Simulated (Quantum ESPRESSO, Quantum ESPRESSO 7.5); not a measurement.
# Ti(0001) under a row of overlayers

Wanted: work-function changes of Ti(0001) along a row of adsorbates.

Method: plane-wave DFT, PBEsol, GBRV ultrasoft pseudopotentials (geometry by pw.x at PBE, GBRV ultrasoft), in Quantum ESPRESSO 7.5.

The experiments to compare with:

“Anisotropic work function of elemental crystals” (2019, arxiv:1902.07811) quotes from earlier work for Ti (polycrystalline sample, no single face): work function, loosely compared (polycrystalline sample, no single face) 4.33 eV.

## 1. Starting point

The cell holds 4 atoms: 4 Ti. Its edges and angles: a = 2.950 Å, b = 2.950 Å, c = 23.027 Å, α = 90.0°, β = 90.0°, γ = 60.0°. It derives from Ti. Vacuum lies along c.

This is the clean slab. Each overlayer is one atom a surface cell, set on the top site and held there by symmetry.

This run has no spin polarisation, although Ti can carry a moment. A spin-polarised state was not tried and may lie lower.

## 2. Relaxing the ions, clean face, with nosym = False

A first try, with the settings that serve most slabs.

The input, clean.relax.try.in:

```
&control
  prefix = 'clean.relax'
  outdir = './out'
  pseudo_dir = './pseudo'
  nstep = 40
  forc_conv_thr = 0.001
  calculation = 'relax'
/
&system
  ibrav = 0
  nat = 4
  ntyp = 1
  ecutwfc = 40
  ecutrho = 200
  occupations = 'smearing'
  smearing = 'mv'
  degauss = 0.02
/
&electrons
  conv_thr = 1e-07
  mixing_beta = 0.4
  electron_maxstep = 120
  mixing_mode = 'local-TF'
/
&ions
/
ATOMIC_SPECIES
  Ti  47.8670  ti_pbe_v1.4.uspp.F.UPF
CELL_PARAMETERS angstrom
  2.95000000000000 0.00000000000000 0.00000000000000
  1.47500000000000 2.55477494116409 0.00000000000000
  0.00000000000000 0.00000000000000 23.02690000000000
ATOMIC_POSITIONS crystal
  Ti  0.666666666700 0.666666666700 0.347419756893 0 0 0
  Ti  0.000000000000 0.000000000000 0.449139918964 0 0 0
  Ti  0.666666666700 0.666666666700 0.550860081036
  Ti  0.000000000000 0.000000000000 0.652580243107
K_POINTS automatic
  12 12 1 0 0 0
```

Command:

```sh
$ OMP_NUM_THREADS=1 mpirun -n 4 pw.x -nk 4 -in clean.relax.try.in > clean.relax.try.out
```

The log of the run:

```text
Program PWSCF v.7.5 starts
[citation notice left out]

     Parallel version (MPI & OpenMP), running on       4 processor cores
     Number of MPI processes:                 4
     Threads/MPI process:                     1

     MPI processes distributed on     1 nodes
[...]
Current dimensions of program PWSCF are:
     Max number of different atomic species (ntypx) = 10
     Max number of k-points (npk) =  40000
     Max angular momentum in pseudopotentials (lmaxx) =  4
     Message from routine setup:
     using ibrav=0 with symmetry is DISCOURAGED, use correct ibrav instead

     K-points division:     npool     =       4
     Subspace diagonalization in iterative solution of the eigenvalue problem:
     a serial algorithm will be used

     G-vector sticks info
     --------------------
     sticks:   dense  smooth     PW     G-vecs:    dense   smooth      PW
     Sum         433     349    109                56127    40123    7323

     Using Slab Decomposition

     bravais-lattice index     =            0
     lattice parameter (alat)  =       5.5747  a.u.
     unit-cell volume          =    1171.1344 (a.u.)^3
     number of atoms/cell      =            4
     number of atomic types    =            1
     number of electrons       =        48.00
     number of Kohn-Sham states=           29
     kinetic-energy cutoff     =      40.0000  Ry
     charge density cutoff     =     200.0000  Ry
     scf convergence threshold =      1.0E-07
     mixing beta               =       0.4000
     number of iterations used =            8  local-TF  mixing
     energy convergence thresh.=      1.0E-04
     force convergence thresh. =      1.0E-03
     Exchange-correlation=  SLA  PW   PBX  PBC
                           (   1   4   3   4   0   0   0)
     nstep                     =           40

[...]
PseudoPot. # 1 for Ti read from file:
     ./pseudo/ti_pbe_v1.4.uspp.F.UPF
     Pseudo is Ultrasoft + core correction, Zval = 12.0
     Generated by new atomic code, or converted to UPF format
     Using radial grid of  851 points,  6 beta functions with:
                l(1) =   0
                l(2) =   0
                l(3) =   1
                l(4) =   1
                l(5) =   2
                l(6) =   2
     Q(r) pseudized with  6 coefficients,  rinner =    1.000   1.000   1.000
                                                       1.000   1.000

     atomic species   valence    mass     pseudopotential
     Ti               12.00    47.86700     Ti( 1.00)

     12 Sym. Ops., with inversion, found ( 6 have fractional translation)

   Cartesian axes

     site n.     atom                  positions (alat units)
         1        Ti     tau(   1) = (   1.0000000   0.5773503   2.7118644  )
[...]
total cpu time spent up to now is        3.2 secs

     total energy              =    -477.11028382 Ry
     estimated scf accuracy    <       2.76297222 Ry

     iteration #  2     ecut=    40.00 Ry     beta= 0.40
[...]
negative rho (up, down):  3.240E-02 0.000E+00

[...]
total energy              =    -476.49832498 Ry
     estimated scf accuracy    <       1.18647177 Ry

[...]
iteration # 17     ecut=    40.00 Ry     beta= 0.40
[...]
negative rho (up, down):  7.136E-03 0.000E+00

[...]
total energy              =    -476.85831698 Ry
     estimated scf accuracy    <       0.00000388 Ry

     iteration # 18     ecut=    40.00 Ry     beta= 0.40
[...]
negative rho (up, down):  7.146E-03 0.000E+00

[...]
End of self-consistent calculation

          k = 0.0000 0.0000 0.0000 (  5031 PWs)   bands (ev):

   -54.0866 -54.0854 -53.8845 -53.8215 -30.5354 -30.4700 -30.1928 -30.0530
   -30.0530 -30.0524 -30.0524 -29.9215 -29.8705 -29.8705 -29.8235 -29.8235
    -2.8682  -1.9211  -0.7529   0.0866   2.7209   2.8574   3.1760   3.4093
     3.5715   3.5715   3.6097   3.6216   3.6217

[...]
the Fermi energy is     2.8748 ev

!    total energy              =    -476.85831711 Ry
     estimated scf accuracy    <       0.00000003 Ry
     smearing contrib. (-TS)   =      -0.00436883 Ry
     internal energy E=F+TS    =    -476.85394828 Ry

     The total energy is F=E-TS. E is the sum of the following terms:
     one-electron contribution =   -2991.62284283 Ry
     hartree contribution      =    1493.12196290 Ry
     xc contribution           =     -71.93576008 Ry
     ewald contribution        =    1093.58269173 Ry

     convergence has been achieved in  18 iterations

     negative rho (up, down):  7.146E-03 0.000E+00

     Forces acting on atoms (cartesian axes, Ry/au):

     atom    1 type  1   force =     0.00000000    0.00000000    0.02291862
     atom    2 type  1   force =     0.00000000    0.00000000   -0.02612772
     atom    3 type  1   force =     0.00000000    0.00000000    0.02612772
     atom    4 type  1   force =     0.00000000    0.00000000   -0.02291862

     Total force =     0.034755     Total SCF correction =     0.000536

     BFGS Geometry Optimization
     Energy error            =      1.1E-03 Ry
     Gradient error          =      2.6E-02 Ry/Bohr

     number of scf cycles    =   1
     number of bfgs steps    =   0

     energy             new  =    -476.8583171146 Ry

     new trust radius        =       0.0261277194 bohr
     new conv_thr            =       0.0000001000 Ry

ATOMIC_POSITIONS (crystal)
Ti               0.6666666667        0.6666666667        0.3474197569    0   0   0
Ti               0.0000000000        0.0000000000        0.4491399190    0   0   0
Ti               0.6666666667        0.6666666667        0.5514605176
Ti               0.0000000000        0.0000000000        0.6520535543

 %%%%%%%%%%%%%%%%%%%%%%%%%%%%%%%%%%%%%%%%%%%%%%%%%%%%%%%%%%%%%%%%%%%%%%%%%%%%%%
     Error in routine checkallsym (1):
     some of the original symmetry operations not satisfied
 %%%%%%%%%%%%%%%%%%%%%%%%%%%%%%%%%%%%%%%%%%%%%%%%%%%%%%%%%%%%%%%%%%%%%%%%%%%%%%

     stopping ...
[the rest left out]
```

The job ended after 34 s (4 MPI ranks of Arm Neoverse V1, shared host; peak memory 0.5 GiB).

This try failed: “checkallsym (1): some of the original symmetry operations not satisfied”.

The message: “checkallsym (1): some of the original symmetry operations not satisfied”. The slab starts symmetric, and holding atoms on one side alone breaks that symmetry at the first step; without symmetry the check falls away, at the price of more k points.

## 3. Relaxing the ions, clean face

The run is repeated without symmetry.

The upper layers and the overlayer are relaxed in a plain periodic cell; the small field of the images is left in for this step. Atoms flagged 0 0 0 are held.

clean.relax.in, as its differences from the input of step 2:

```diff
@@ -17,2 +17,3 @@
   degauss = 0.02
+  nosym = .true.
 /
```

Command:

```sh
$ OMP_NUM_THREADS=1 mpirun -n 4 pw.x -nk 4 -in clean.relax.in > clean.relax.out
```

The log of the run:

```text
[banner, memory and clock lines left out]
Program PWSCF v.7.5 starts
[citation notice left out]

[...]
bravais-lattice index     =            0
     lattice parameter (alat)  =       5.5747  a.u.
     unit-cell volume          =    1171.1344 (a.u.)^3
     number of atoms/cell      =            4
     number of atomic types    =            1
     number of electrons       =        48.00
     number of Kohn-Sham states=           29
     kinetic-energy cutoff     =      40.0000  Ry
     charge density cutoff     =     200.0000  Ry
     scf convergence threshold =      1.0E-07
     mixing beta               =       0.4000
     number of iterations used =            8  local-TF  mixing
     energy convergence thresh.=      1.0E-04
     force convergence thresh. =      1.0E-03
     Exchange-correlation=  SLA  PW   PBX  PBC
                           (   1   4   3   4   0   0   0)
     nstep                     =           40

[...]
PseudoPot. # 1 for Ti read from file:
     ./pseudo/ti_pbe_v1.4.uspp.F.UPF
     Pseudo is Ultrasoft + core correction, Zval = 12.0
     Generated by new atomic code, or converted to UPF format
     Using radial grid of  851 points,  6 beta functions with:
                l(1) =   0
                l(2) =   0
                l(3) =   1
                l(4) =   1
                l(5) =   2
                l(6) =   2
     Q(r) pseudized with  6 coefficients,  rinner =    1.000   1.000   1.000
                                                       1.000   1.000

     atomic species   valence    mass     pseudopotential
     Ti               12.00    47.86700     Ti( 1.00)

     No symmetry found

[...]
number of k points=    74  Marzari-Vanderbilt smearing, width (Ry)=  0.0200
[...]
Dense  grid:    56127 G-vectors     FFT dimensions: (  25,  25, 200)

     Smooth grid:    40123 G-vectors     FFT dimensions: (  24,  24, 180)

     Check: negative core charge=   -0.000004

     Initial potential from superposition of free atoms

     starting charge      43.9998, renormalised to      48.0000

     negative rho (up, down):  9.539E-03 0.000E+00
     Starting wfcs are   40 randomized atomic wfcs

     per-process dynamical memory:    74.1 Mb

     Self-consistent Calculation

     iteration #  1     ecut=    40.00 Ry     beta= 0.40
     Davidson diagonalization with overlap
     ethr =  1.00E-02,  avg # of iterations =  5.5

     negative rho (up, down):  1.441E-02 0.000E+00

     total energy              =    -477.10968002 Ry
     estimated scf accuracy    <       2.75619552 Ry

     iteration #  2     ecut=    40.00 Ry     beta= 0.40
[...]
negative rho (up, down):  2.989E-02 0.000E+00

[...]
total energy              =    -476.49744755 Ry
     estimated scf accuracy    <       1.18187413 Ry

     iteration #  3     ecut=    40.00 Ry     beta= 0.40
[...]
negative rho (up, down):  2.135E-02 0.000E+00

[...]
total energy              =    -476.81725567 Ry
     estimated scf accuracy    <       0.17621986 Ry

     iteration #  4     ecut=    40.00 Ry     beta= 0.40
[...]
negative rho (up, down):  2.341E-02 0.000E+00

[...]
total energy              =    -476.84630274 Ry
     estimated scf accuracy    <       0.12996139 Ry

     iteration #  5     ecut=    40.00 Ry     beta= 0.40
[...]
negative rho (up, down):  2.012E-02 0.000E+00

[...]
total energy              =    -476.85697937 Ry
     estimated scf accuracy    <       0.00253686 Ry

     iteration #  6     ecut=    40.00 Ry     beta= 0.40
[...]
c_bands:  1 eigenvalues not converged
     c_bands:  1 eigenvalues not converged
     c_bands:  1 eigenvalues not converged
     c_bands:  3 eigenvalues not converged
[...]
negative rho (up, down):  1.912E-02 0.000E+00

[...]
total energy              =    -476.85892737 Ry
     estimated scf accuracy    <       0.00658036 Ry

[...]
iteration # 16     ecut=    40.00 Ry     beta= 0.40
[...]
negative rho (up, down):  5.676E-03 0.000E+00

[...]
total energy              =    -476.85831881 Ry
     estimated scf accuracy    <       0.00000138 Ry

     iteration # 17     ecut=    40.00 Ry     beta= 0.40
[...]
negative rho (up, down):  5.645E-03 0.000E+00

[...]
total energy              =    -476.85831878 Ry
     estimated scf accuracy    <       0.00000226 Ry

     iteration # 18     ecut=    40.00 Ry     beta= 0.40
[...]
negative rho (up, down):  5.638E-03 0.000E+00

[...]
total energy              =    -476.85831883 Ry
     estimated scf accuracy    <       0.00000018 Ry

     iteration # 19     ecut=    40.00 Ry     beta= 0.40
[...]
negative rho (up, down):  5.637E-03 0.000E+00

[...]
End of self-consistent calculation

          k = 0.0000 0.0000 0.0000 (  5031 PWs)   bands (ev):

   -54.0867 -54.0855 -53.8845 -53.8215 -30.5355 -30.4702 -30.1928 -30.0532
   -30.0532 -30.0526 -30.0526 -29.9215 -29.8705 -29.8705 -29.8235 -29.8235
    -2.8683  -1.9212  -0.7530   0.0865   2.7208   2.8573   3.1759   3.4093
     3.5714   3.5714   3.6096   3.6215   3.6217

          k = 0.0000 0.0962 0.0000 (  5051 PWs)   bands (ev):

   -54.0819 -54.0808 -53.8793 -53.8181 -30.5252 -30.4652 -30.1982 -30.0863
   -30.0773 -30.0605 -30.0598 -29.9328 -29.8876 -29.8786 -29.8506 -29.8287
    -2.6801  -1.7406  -0.5776   0.2520   2.6879   2.8157   3.1035   3.1670
     3.3859   3.4567   3.6278   3.6779   3.7370

[...]
the Fermi energy is     2.8746 ev

!    total energy              =    -476.85831884 Ry
     estimated scf accuracy    <       0.00000002 Ry
     smearing contrib. (-TS)   =      -0.00436862 Ry
     internal energy E=F+TS    =    -476.85395022 Ry

     The total energy is F=E-TS. E is the sum of the following terms:
     one-electron contribution =   -2991.62202049 Ry
     hartree contribution      =    1493.12098426 Ry
     xc contribution           =     -71.93560573 Ry
     ewald contribution        =    1093.58269173 Ry

     convergence has been achieved in  19 iterations

     negative rho (up, down):  5.637E-03 0.000E+00

     Forces acting on atoms (cartesian axes, Ry/au):

     atom    1 type  1   force =     0.00000051    0.00000033    0.02294654
     atom    2 type  1   force =     0.00000024   -0.00000019   -0.02610027
     atom    3 type  1   force =    -0.00000032    0.00000008    0.02610796
     atom    4 type  1   force =    -0.00000042   -0.00000022   -0.02295423

     Total force =     0.034764     Total SCF correction =     0.000443

     BFGS Geometry Optimization
     Energy error            =      1.1E-03 Ry
     Gradient error          =      2.6E-02 Ry/Bohr

     number of scf cycles    =   1
     number of bfgs steps    =   0

     energy             new  =    -476.8583188405 Ry

     new trust radius        =       0.0261079602 bohr
     new conv_thr            =       0.0000001000 Ry

ATOMIC_POSITIONS (crystal)
Ti               0.6666666667        0.6666666667        0.3474197569    0   0   0
Ti               0.0000000000        0.0000000000        0.4491399190    0   0   0
Ti               0.6666666001        0.6666666838        0.5514600636
Ti              -0.0000000520       -0.0000000457        0.6520527360

[...]
NEW-OLD atomic charge density approx. for the potential

     Check: negative core charge=   -0.000004

     negative rho (up, down):  5.252E-03 0.000E+00

     per-process dynamical memory:    79.9 Mb

     Self-consistent Calculation

     iteration #  1     ecut=    40.00 Ry     beta= 0.40
     Davidson diagonalization with overlap
     c_bands:  2 eigenvalues not converged
     c_bands:  1 eigenvalues not converged
     c_bands:  1 eigenvalues not converged
     c_bands:  2 eigenvalues not converged
     c_bands:  1 eigenvalues not converged
     c_bands:  1 eigenvalues not converged
     c_bands:  1 eigenvalues not converged
     ethr =  1.00E-06,  avg # of iterations = 14.2

     negative rho (up, down):  5.070E-03 0.000E+00

     total energy              =    -476.85491790 Ry
     estimated scf accuracy    <       0.27975461 Ry

[...]
iteration # 15     ecut=    40.00 Ry     beta= 0.40
[...]
negative rho (up, down):  5.250E-03 0.000E+00

[...]
End of self-consistent calculation

[...]
the Fermi energy is     2.8720 ev

!    total energy              =    -476.85946863 Ry
     estimated scf accuracy    <       0.00000004 Ry
     smearing contrib. (-TS)   =      -0.00425522 Ry
     internal energy E=F+TS    =    -476.85521341 Ry

     The total energy is F=E-TS. E is the sum of the following terms:
     one-electron contribution =   -2995.00163618 Ry
     hartree contribution      =    1494.80607630 Ry
     xc contribution           =     -71.93936071 Ry
     ewald contribution        =    1095.27970718 Ry

     convergence has been achieved in  15 iterations

     negative rho (up, down):  5.250E-03 0.000E+00

     Forces acting on atoms (cartesian axes, Ry/au):

     atom    1 type  1   force =    -0.00000011    0.00000001    0.02345043
     atom    2 type  1   force =    -0.00000003    0.00000017   -0.02567764
     atom    3 type  1   force =     0.00000019   -0.00000013    0.02321488
     atom    4 type  1   force =    -0.00000006   -0.00000005   -0.02098768

     Total force =     0.031296     Total SCF correction =     0.000407
     Energy error            =      1.1E-03 Ry
     Gradient error          =      2.3E-02 Ry/Bohr

     number of scf cycles    =   2
     number of bfgs steps    =   1

     energy             old  =    -476.8583188405 Ry
     energy             new  =    -476.8594686290 Ry

     CASE: energy            _new < energy            _old

     WARNING: bfgs curvature condition failed, Theta= 0.889
     new trust radius        =       0.0287187562 bohr
     new conv_thr            =       0.0000000115 Ry

ATOMIC_POSITIONS (crystal)
Ti               0.6666666667        0.6666666667        0.3474197569    0   0   0
Ti               0.0000000000        0.0000000000        0.4491399190    0   0   0
Ti               0.6666666354        0.6666666595        0.5521200443
Ti              -0.0000000681       -0.0000000647        0.6514591104

[...]
NEW-OLD atomic charge density approx. for the potential

     Check: negative core charge=   -0.000004

     negative rho (up, down):  5.443E-03 0.000E+00

     per-process dynamical memory:    79.9 Mb

     Self-consistent Calculation

     iteration #  1     ecut=    40.00 Ry     beta= 0.40
     Davidson diagonalization with overlap
     c_bands:  2 eigenvalues not converged
     c_bands:  1 eigenvalues not converged
     c_bands:  1 eigenvalues not converged
     c_bands:  1 eigenvalues not converged
     c_bands:  1 eigenvalues not converged
     c_bands:  1 eigenvalues not converged
     c_bands:  1 eigenvalues not converged
     ethr =  1.00E-06,  avg # of iterations = 14.8

     negative rho (up, down):  5.264E-03 0.000E+00

     total energy              =    -476.85516233 Ry
     estimated scf accuracy    <       0.33767725 Ry

[...]
iteration # 17     ecut=    40.00 Ry     beta= 0.40
[...]
negative rho (up, down):  5.432E-03 0.000E+00

[...]
End of self-consistent calculation

[...]
k = 0.3333-0.1925 0.0000 (  5008 PWs)   b
```

Elapsed: 19 min, on 4 MPI ranks; peak memory 0.6 GiB; 77 min of CPU time.

The steps of the relaxation:

| step | energy less that of the first step (eV) | largest force (eV/Å) |
| --- | --- | --- |
| 1 | 0.0000 | 0.6713 |
| 2 | -0.0156 | 0.5969 |
| 3 | -0.0310 | 0.5041 |
| 4 | -0.0493 | 0.3463 |
| 5 | -0.0636 | 0.0994 |
| 6 | -0.0642 | 0.0477 |
| 7 | -0.0642 | 0.0356 |
| 8 | -0.0643 | 0.0366 |
| 9 | -0.0644 | 0.0400 |
| 10 | -0.0646 | 0.0409 |
| 11 | -0.0649 | 0.0368 |
| 12 | -0.0651 | 0.0245 |

The atoms that moved most (Å):

| atom | dx | dy | dz | length |
| --- | --- | --- | --- | --- |
| Ti4 | 0.000 | 0.000 | -0.110 | 0.110 |
| Ti3 | 0.000 | 0.000 | 0.070 | 0.070 |

Final coordinates:

```cif
data_structure
_symmetry_space_group_name_H-M 'P 1'
_symmetry_Int_Tables_number 1
_cell_length_a 2.9500
_cell_length_b 2.9500
_cell_length_c 23.0269
_cell_angle_alpha 90.000
_cell_angle_beta 90.000
_cell_angle_gamma 60.000
_cell_volume 173.54
loop_
_atom_site_label
_atom_site_type_symbol
_atom_site_fract_x
_atom_site_fract_y
_atom_site_fract_z
_atom_site_occupancy
Ti1 Ti 0.66667 0.66667 0.34742 1
Ti2 Ti 0.00000 0.00000 0.44914 1
Ti3 Ti 0.66667 0.66667 0.55390 1
Ti4 Ti 0.00000 0.00000 0.64781 1
```

The relaxation lowers the energy by 16 meV an atom. On the free atoms the largest force ends at 0.025 eV/Å.

This step gave:

```
free energy  : -6488.0530 eV
Fermi energy : 2.873 eV
```

(Continued in part 2 of 10.)

[Logs are printed without paths, hosts, clocks, repeated set-up lines and the standing remarks that a program may print on its own settings, such as how far it seeks lower states.]

[Hosts, paths, dates, database ids (printed as entryN), source tags and the programs' standing remarks are cut or masked in the printed files.]

[Maps of the electrostatic potential energy from the unnamed code leave out the sawtooth potential of an applied field or a dipole correction, so their vacuum need not be flat; planar profiles and work functions include it.]
